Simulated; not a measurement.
The cell is a measured one (Crystallography Open Database entry 4030785); the temperature and pressure of the measurement aren't taken into account, and nothing was relaxed. The listed cell was then made from it by scaling, straining or moving an atom.

An input for RbLaS2: DFT, PBE, all-electron LAPW, scalar-relativistic.

Command: `dft run input.yaml --threads 1 --pin off --max-ram 4096MiB --backend cpu --events-out ev --progress --plain --runs-dir out` The run took 36 s on 1 thread of Intel(R) Xeon(R) Processor @ 2.70GHz, on a shared host, peak memory 0.56 GiB.

```yaml
crystal:
  lattice:
    - [2.1832204451, 1.2604829117, 7.7686527659]
    - [-2.1832204451, 1.2604829117, 7.7686527659]
    - [0.0, -2.5209658234, 7.7686527659]
  atoms:
    - { symbol: Rb, position: [0.0, 0.0, 0.0] }
    - { symbol: La, position: [0.5, 0.5, 0.5] }
    - { symbol: S, position: [0.2337, 0.2337, 0.2337] }
    - { symbol: S, position: [0.7663, 0.7663, 0.7663] }
kpoints:
  mp_grid: { grid: [7, 7, 7] }
scf:
  occupations: { method: fermi_dirac, width: 0.01 }
hamiltonian:
  xc: pbe
  pseudopotentials: { kind: all_electron, lapw: { basis_error: 0.0005 } }
output:
  forces: true
  stress: true
  eigenvalues: true
```

The results part of the log:

```
SCF 1 converged in 10 iterations: F = -333963.767229 eV  dr2 = 6.38e-8
SCF converged after 10 iterations
Free energy (F): -333963.767229 eV
Harris-Foulkes:  -333963.767229 eV  (|F-HF|=9.82e-8)
Internal energy: -333963.767229 eV  (E = F + TS)
E sigma→0 (E₀):  -333963.767229 eV
Fermi energy:    7.703602 eV
--- Per-component energies (eV) ---
  E_band       = -7282.312991
  E_kinetic    = 352055.160744
  E_xc         = -9692.435826
  E_electrostatic = -676326.492147  (all electrons and nuclei)
  E_smearing   = -0.000000  (= −TS)
  E_closure    = 0.000000  (closes the sum)
  E_atoms      = -333942.221071  (free atoms, spherical and without spin; not in F)
  Σ components = -333963.767229   (vs F -333963.767229, Δ=0.00e0)
  Basis errors (estimates in eV, not in F): energy 2.2e-4 per atom: plane waves 2.0e-4 (1.1e-4 summed), levels above the bands 2.5e-118, relativity 1.9e-8, radial functions 2.3e-5, core shells 6.4e-7; eigenvalues (radial functions only) 1.0e-6; not estimated: angular momenta, meshes, grids; target (lapw.basis_error) 5.0e-4; muffin-tin radii S 1.376 Å, Rb 1.590 Å, La 1.590 Å
--- Forces (eV/Å), atoms counted from 1 ---
  atom   1  Rb     0.00000000    -0.00000000     0.00000000
  atom   2  La    -0.00000000     0.00000000    -0.00000000
  atom   3  S     -0.00000000    -0.00000000    -0.29691446
  atom   4  S      0.00000000     0.00000000     0.29691446
  max |Σ_I F_I| component: 1.11e-16 eV/Å
--- Stress (GPa, compression-positive) ---
       -1.537439       0.000000      -0.000000
        0.000000      -1.537439       0.000000
       -0.000000       0.000000      -1.476925
  P = ⅓ Tr σ = -1.5173 GPa (-15.173 kbar)
--- Band table (eV; the first three rows and the last of 44) ---
  k-point 0: bands = ["-251.5645", "-211.9463", "-211.9463", "-211.9330", "-196.8236", "-196.8236", "-185.1640", "-185.1433", "-185.1433", "-141.5979", "-141.5979", "-141.5946", "-141.5946", "-141.5946", "-141.5946", "-91.1137", "-91.1137", "-91.1032", "-91.1032", "-91.1005", "-89.1642", "-89.1557", "-89.1557", "-89.1292", "-89.1292", "-24.7731", "-19.1457", "-8.7068", "-8.3301", "-8.3301", "-4.1103", "-3.8820", "-3.1709", "-3.1709", "-2.7165", "4.3810", "5.1127", "5.1127", "6.2000", "6.3651", "6.3651", "9.8018", "9.9712", "9.9712", "10.0513", "10.1073", "10.1073", "10.1450", "10.3553", "10.3563"]
  k-point 1: bands = ["-251.5645", "-211.9463", "-211.9463", "-211.9330", "-196.8236", "-196.8236", "-185.1640", "-185.1433", "-185.1433", "-141.5979", "-141.5979", "-141.5946", "-141.5946", "-141.5946", "-141.5946", "-91.1137", "-91.1137", "-91.1032", "-91.1032", "-91.1005", "-89.1642", "-89.1557", "-89.1557", "-89.1292", "-89.1292", "-24.7685", "-19.1420", "-8.6750", "-8.4336", "-8.3458", "-4.0200", "-3.8773", "-3.1847", "-3.1837", "-2.8004", "4.5760", "5.0962", "5.1881", "5.8984", "6.2461", "6.2595", "9.6406", "9.9297", "9.9384", "10.0065", "10.0527", "10.2149", "10.2165", "10.2396", "10.4938"]
  k-point 2: bands = ["-251.5645", "-211.9463", "-211.9463", "-211.9330", "-196.8236", "-196.8236", "-185.1640", "-185.1433", "-185.1433", "-141.5979", "-141.5979", "-141.5946", "-141.5946", "-141.5946", "-141.5946", "-91.1137", "-91.1137", "-91.1032", "-91.1032", "-91.1005", "-89.1642", "-89.1557", "-89.1557", "-89.1292", "-89.1292", "-24.7583", "-19.1336", "-8.6647", "-8.5825", "-8.3808", "-4.0055", "-3.7609", "-3.2156", "-3.1734", "-2.9508", "4.8079", "5.0548", "5.3195", "5.4469", "6.0973", "6.2120", "9.4871", "9.8712", "9.8922", "9.9789", "9.9999", "10.0384", "10.1223", "10.2233", "11.2414"]
  k-point 43: bands = ["-251.5645", "-211.9463", "-211.9463", "-211.9330", "-196.8236", "-196.8236", "-185.1640", "-185.1433", "-185.1433", "-141.5979", "-141.5979", "-141.5946", "-141.5946", "-141.5946", "-141.5946", "-91.1137", "-91.1137", "-91.1032", "-91.1032", "-91.1005", "-89.1642", "-89.1557", "-89.1557", "-89.1292", "-89.1292", "-24.7685", "-19.1421", "-8.6726", "-8.4340", "-8.3458", "-4.2183", "-3.6140", "-3.1847", "-3.1360", "-2.9168", "4.8111", "4.9164", "5.2126", "5.9455", "6.0508", "6.2145", "9.5413", "9.9243", "9.9273", "10.0176", "10.0480", "10.1406", "10.2175", "10.2598", "10.6987"]
```
